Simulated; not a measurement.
Runs of the program on TiAg. The structure is tetragonal, space group P4/nmm (No. 129). Conventional cell: a = 2.904 Å, b = 2.904 Å, c = 8.133 Å, α = 90.00°, β = 90.00°, γ = 90.00°. Ag (site symmetry 4mm) has 8 Ag at 2.90 to 2.91 Å and 4 Ti at 2.93 Å as nearest neighbours. Ti (site symmetry 4mm) is surrounded by 8 Ti at 2.79 to 2.90 Å and 4 Ag at 2.93 Å. The cell comes from a database or a generator and needn't be the stable form of this composition.

| task | level | cutoff (eV) | basis error allowed | pressure (GPa) | largest force (eV/Å) |
| --- | --- | --- | --- | --- | --- |
| band structure | LDA | 220 | 0.002 eV/atom | (a) | 0.15 |
| band structure | PBEsol | 220 | 0.002 eV/atom | -3.7 | 0.13 |
| single point | PBEsol | 238 | 0.001 eV/atom | -3.7 | 0.13 |
| band structure | r2SCAN | 220 | 0.002 eV/atom | -0.3 | 0.16 |

Alike in all rows: potentials or basis all-electron LAPW, scalar-relativistic; no spin polarisation; cell as given; k mesh 9 × 9 × 4; smearing fermi-dirac 0.05 eV.

Estimate the missing entries.

(a) -8.0.

Not every run made on this cell is shown here.

Wall time of the runs with 4 atoms in the input: LDA band structure, 22 s; PBEsol band structure, 22 s; PBEsol single point, 27 s; r2SCAN band structure, 27 s. They ran on 2 threads of Arm Neoverse V1 or Arm Neoverse V2. Each time covers all that its run computed. The hosts were shared with other jobs. The program was a development build.
